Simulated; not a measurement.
Crystal: InAs.

```
In As
1.0
     4.31140    0.00000    0.00000
    -2.15570    3.73378    0.00000
     0.00000    0.00000    7.08879
In As
2 2
Direct
  0.33333 0.66667 0.00059
  0.66667 0.33333 0.50059
  0.33333 0.66667 0.37491
  0.66667 0.33333 0.87491
```

Measurements of this composition are mostly on another form, of space group No. 216.

```yaml
Program: an electronic-structure code
Task: relaxation of cell and atoms
Functional: revPBE
Potentials_or_basis: built-in PAW
Cutoff: "420 eV (not typed: the program's choice for these potentials)"
k_mesh: 7 × 7 × 4
Occupations: fermi-dirac, width 0.05 eV
Spin: no spin polarisation
```

At the start: volume 28.53 Å³/atom.

Task: Where does the relaxation end?

Result: It ends after 5 steps and the volume is 30.33 Å³/atom (+6.3 %); space group P6_3mc (No. 186, to 0.05 Å).

Step by step:
```csv
step,energy change (eV),largest force (eV/Å),volume (Å³)
1,0.0000,0.0093,114.11
2,-0.0546,0.0026,124.32
3,-0.0650,0.0025,121.64
4,-0.0652,0.0060,121.32
5,-0.0667,0.0060,121.32
```

Final structure:
```cif
data_structure
_symmetry_space_group_name_H-M 'P 1'
_symmetry_Int_Tables_number 1
_cell_length_a 4.4027
_cell_length_b 4.4027
_cell_length_c 7.2271
_cell_angle_alpha 90.000
_cell_angle_beta 90.000
_cell_angle_gamma 120.000
_cell_volume 121.32
loop_
_atom_site_label
_atom_site_type_symbol
_atom_site_fract_x
_atom_site_fract_y
_atom_site_fract_z
_atom_site_occupancy
In1 In 0.33333 0.66667 0.00049 1
In2 In 0.66667 0.33333 0.50049 1
As1 As 0.33333 0.66667 0.37501 1
As2 As 0.66667 0.33333 0.87501 1
```

Caveat: the plane-wave basis is chosen anew once the cell has moved, so the energies of steps on either side of that aren't comparable; the PAW data sets come from PBE, with cores solved anew for the run's functional, which leaves a small shift of forces and pressure.

Run time: the revPBE cell relaxation behind this (4 atoms in its input) needed 36 s (wall time) on 2 threads of Intel Xeon at 2.5 GHz (Skylake/Cascade Lake), with a peak memory of 0.45 GiB. Launch command: `dft run input.yaml --threads 2 --pin off --max-ram 5632MiB --backend cpu --events-out ev --progress --plain --runs-dir out`. The host was shared, so the time is rough. The program was a development build.
